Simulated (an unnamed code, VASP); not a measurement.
**Two plane-wave programs on ZrB**

```xyz
2
Lattice="0.0000 2.3250 2.3250 2.3250 0.0000 2.3250 2.3250 2.3250 0.0000" Properties=species:S:1:pos:R:3 pbc="T T T"
Zr    0.0000    0.0000    0.0000
B     2.1807    2.1807    2.1807
```

Change from the starting cell: all B atoms moved -0.250 Å, as atom 2 along Cartesian [1 1 1].

Alike in both runs: task single point; functional PBE; k mesh 18 × 18 × 18; occupations gaussian, width 0.15 eV; no spin polarisation.

|  | VASP | unnamed code |
| --- | --- | --- |
| version | VASP 6.6.1 | unnamed code |
| potentials or method | VASP PAW PBE potentials, release 64 (Zr_sv, B) | scalar-relativistic, plane waves, PAW |
| plane-wave cutoff (eV) | 520 | 420 |
| valence electrons in the cell | 15 | 15 |

|  | VASP | unnamed code | unnamed code less VASP |
| --- | --- | --- | --- |
| gap on the k mesh at the Fermi level (eV) | none | none | - |
| rms of the force components (eV/Å) | 1.522 | 1.519 | -0.0027 |

Atom by atom the forces differ by 0.003 eV/Å (rms over components). A gap of «none» marks a metal or a gap that the smearing closes. The functional is the same, so the differences come from potentials, cutoffs and numerics.

Caveats: forces of over 1 eV/Å show positions far from the minimum, so gaps and moduli don't describe the material at rest.

Time and hardware:

- unnamed code: 7.8 s of wall time on 1 thread (processor not recorded), started by `dft run input.yaml --threads 1 --pin off --max-ram 1228MiB --backend cpu --events-out ev --progress --plain --runs-dir out`.

Each run was timed once on a host shared with other jobs, which can slow it. A time includes anything else that the run computed. The unnamed code was a development build. These times show the scale of the cost.
